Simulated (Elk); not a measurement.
Crystal: MgS (Niningerite).

```
S Mg
1.0
     0.00000    2.60165    2.60165
     2.60165    0.00000    2.60165
     2.60165    2.60165    0.00000
S Mg
1 1
Direct
  0.50000 0.50000 0.50000
  0.00000 0.00000 0.00000
```

Base run:

| Item | Value |
| --- | --- |
| Program | Elk 11.2.3 (patched build) |
| Functional | TB-mBJ |
| Potentials or basis | APW+lo |
| rgkmax | 8 |
| k mesh | 9 × 9 × 9 |
| Occupations | fermi-dirac, width 0.05 eV |
| Spin | no spin polarisation |

Its results: band gap on the k mesh 4.13 eV, indirect (least direct gap 5.22 eV).

Question: The run is repeated on the same cell with these changes: functional from TB-mBJ to PBEsol. What comes out?

Answer: Band gap on the k mesh 2.84 eV, indirect (least direct gap 3.60 eV).

Caveats: the mesh misses the band edges, which the band path finds closer together; this is a model potential without an energy functional, so only levels have meaning (some runs).

Not every run made on this cell is shown here.

Wall-clock times with 2 atoms in the input: PBEsol band structure, 8.3 s; TB-mBJ band structure, 33 s. They ran on 2 threads of Intel Xeon Platinum 8581C (Emerald Rapids). Launch command: `OMP_NUM_THREADS=2 elk`. Each time covers all that its run computed. The hosts were shared with other jobs, which can slow a run.
